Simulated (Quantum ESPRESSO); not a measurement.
Crystal: LaP.

```
La P
1.0
     0.00000    3.01250    3.01250
     3.01250    0.00000    3.01250
     3.01250    3.01250    0.00000
La P
1 1
Direct
  0.00000 0.00000 0.00000
  0.50000 0.50000 0.50000
```

```yaml
Program: Quantum ESPRESSO 7.5
Task: phonons
Functional: LDA
Potentials_or_basis: GBRV 1.5 LDA
Cutoff: 612 eV
Density_cutoff: 4898 eV
k_mesh: 8 × 8 × 8
Occupations: cold, width 0.136 eV
Spin: no spin polarisation
Form_of_the_LDA_correlation: PZ81
Mixing_beta: 0.5
Most_SCF_iterations: 120
SCF_threshold: 4e-10 Ry
```

The cell and the atoms were relaxed first, to 26.19 Å³/atom (a = 4.200 Å, b = 4.200 Å, c = 4.200 Å, α = 60.00°, β = 60.00°, γ = 60.00°), and the response was taken there.

**Question.** Where do the zone-centre optical modes lie?

**Answer.** T1u at 131 cm⁻¹ (IR).

Optical modes at Γ, degenerate ones joined:
```
cm⁻¹  components  symmetry  active in
 131           3       T1u         IR
```

Time and hardware: the LDA phonon run behind this needed 11 min (wall time) on one thread of Intel Xeon Platinum 8259CL (Skylake/Cascade Lake). The host was shared with other jobs, which can slow a run.
